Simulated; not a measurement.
The system is YbNi2.

```
CELL_PARAMETERS angstrom
0.00000 3.54950 3.54950
3.54950 0.00000 3.54950
3.54950 3.54950 0.00000
ATOMIC_POSITIONS crystal
Yb 0.75000 0.75000 0.75000
Yb 0.50000 0.50000 0.50000
Ni 0.12500 0.62500 0.12500
Ni 0.12500 0.12500 0.62500
Ni 0.62500 0.12500 0.12500
Ni 0.12500 0.12500 0.12500
```

Base run:

| Item | Value |
| --- | --- |
| Program | unnamed code |
| Functional | PBE |
| Potentials or basis | built-in PAW |
| Cutoff | 420 eV (not typed: the program's choice for these potentials) |
| k mesh | 7 × 7 × 7 |
| Occupations | fermi-dirac, width 0.05 eV |
| Spin | collinear spin, ferromagnetic start |
| Starting moments | [1.0, 1.0, 1.0, 1.0, 1.0, 1.0] μB |

Its results: band gap on the k mesh none (metal or under the smearing width); pressure 2.0 GPa; net moment 0.01 μB per cell.

Q: The run is repeated on the same cell with these changes: occupations from fermi-dirac, width 0.05 eV to gaussian, width 0.011 eV. What comes out?

A: Band gap on the k mesh none (metal or under the smearing width); pressure 1.9 GPa; net moment 0.97 μB per cell; site moments Yb +0.11; Ni +0.21 μB.

Caveats: spin-orbit coupling is left out, which moves the levels of the heavy elements; without U or exact exchange the f levels are misplaced, which can close gaps and shift moments and volumes; the starting moments weren't kept (some runs).

Wall time of the runs with 6 atoms in the input: PBE single point, 51 s; PBE band structure, 1.7 min. They ran on 2 threads of Intel Xeon at 2.5 GHz (Skylake/Cascade Lake). Launch command: `dft run input.yaml --threads 2 --pin off --max-ram 5632MiB --backend cpu --events-out ev --progress --plain --runs-dir out`. Each time covers all that its run computed. The hosts were shared, so the times are rough. The program was a development build.
